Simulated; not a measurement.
Crystal: CuO.

```
Cu O
1.0
     2.87950    0.00000    0.00000
     0.03907    2.87928    0.00000
     0.01750    0.01724    5.17634
Cu O
2 2
Direct
  0.00000 0.50000 0.00000
  0.50000 0.00000 0.50000
  0.99842 0.00167 0.74989
  0.00158 0.99833 0.25011
```

The cell comes from a database or a generator and needn't be the stable form of this composition.

```yaml
Program: an electronic-structure code
Task: relaxation of cell and atoms
Functional: PBEsol
Potentials_or_basis: built-in PAW
Cutoff: "420 eV (not typed: the program's choice for these potentials)"
k_mesh: 9 × 9 × 5
Occupations: fermi-dirac, width 0.05 eV
Spin: no spin polarisation
```

At the start: volume 10.73 Å³/atom.

Problem. Where does the relaxation end?

Solution. It ends after 8 steps and the volume is 10.67 Å³/atom (-0.6 %); space group P4_2/mmc (No. 131, to 0.05 Å).

The path:
| step | energy change (eV) | largest force (eV/Å) | volume (Å³) |
| --- | --- | --- | --- |
| 1 | 0.0000 | 0.0129 | 42.92 |
| 2 | -0.0075 | 0.0092 | 42.82 |
| 3 | -0.0106 | 0.0036 | 42.65 |
| 4 | -0.0105 | 0.0025 | 42.66 |
| 5 | -0.0105 | 0.0007 | 42.67 |
| 6 | -0.0097 | 0.0007 | 42.67 |
| 7 | -0.0097 | 0.0001 | 42.67 |
| 8 | -0.0097 | 0.0001 | 42.67 |

Final structure:
```
CELL_PARAMETERS angstrom
2.89529 -0.01585 -0.00379
0.02344 2.89522 -0.00376
0.01069 0.01059 5.08955
ATOMIC_POSITIONS crystal
Cu 0.00000 0.50000 0.00000
Cu 0.50000 0.00000 0.50000
O 0.99970 0.00030 0.75000
O 0.00030 0.99970 0.25000
```

Caveat: the plane-wave basis is chosen anew once the cell has moved, so the energies of steps on either side of that aren't comparable; the pressure holds a Pulay correction of +0.7 GPa for the finite cutoff; the run has no spin polarisation; the PAW data sets come from PBE, with cores solved anew for the run's functional, which leaves a small shift of forces and pressure.

Time and hardware: a run of the PBEsol cell relaxation behind this (4 atoms in its input) took 57 s of wall time on 2 threads of Arm Neoverse V1, with a peak memory of 0.48 GiB. Launch command: `dft run input.yaml --threads 2 --pin off --max-ram 5632MiB --backend cpu --events-out ev --progress --plain --runs-dir out`. The host was shared with other jobs. The program was a development build.
